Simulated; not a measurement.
# Sn: stiffness from a series of strains

```yaml
crystal:
  lattice:
    - [-2.91585, 2.91585, 1.59065]
    - [2.91585, -2.91585, 1.59065]
    - [2.91585, 2.91585, -1.59065]
  atoms:
    - { symbol: Sn, position: [0.00000, 0.00000, 0.00000] }
    - { symbol: Sn, position: [0.75000, 0.25000, 0.50000] }
```

Atoms are numbered in the order listed.

The cell is COD entry 1534488, as deposited and not checked against the literature; nothing was relaxed.

No spin–orbit coupling, which matters for the heavy atoms here.

Theory: DFT, PBE, all-electron LAPW, scalar-relativistic.

The runs use a Γ-centred 15×15×15 k mesh, Fermi–Dirac smearing of 0.05 eV, basis error target 0.5 meV/atom, no spin polarisation.

The strain is applied along the Cartesian axes of the cell as listed (γ is the engineering shear, twice εxy = εyz = εzx). Fractional coordinates are held (clamped ions).

σ is the change of stress from the unstrained cell, whose pressure is 2.65 GPa (positive in compression); in σ tension is positive, so slopes are stress–strain coefficients at that pressure. In a metal the k mesh adds noise.

Only quantities that a quadratic follows smoothly over the whole series are listed; rougher ones are left out.

```tsv
γ	σxy (GPa)	σyz (GPa)
-0.0300	-0.75	-0.88
-0.0200	-0.51	-0.59
-0.0100	-0.26	-0.30
0.0000	0.00	0.00
0.0100	0.24	0.29
0.0300	0.68	0.79
```

Task: Fit the series and read off the stiffness at zero strain.

Result: Least-squares fits y = p0 + p1 x + p2 x² to the rows give σxy (GPa): p1 = 24, p2 = -35; σyz (GPa): p1 = 28.1, p2 = -50.

Task: One run, at γ = 0.0200, is withheld. Predict its row.

Result: The fits give 0.46, 0.54; the run gave 0.47, 0.55.

Run times: 7 timed runs behind this (inputs of 2 atoms) needed 79 s to 5 min of wall time each (median 2.1 min), on one thread of Arm Neoverse V1 or Intel Xeon 6975P-C (Granite Rapids), where recorded. Launch command of the longest: `dft run input.yaml --threads 1 --pin off --max-ram 3072MiB --backend cpu --events-out ev --progress --plain --runs-dir out`. Some hosts were shared, so the times are rough. The program was a development build.
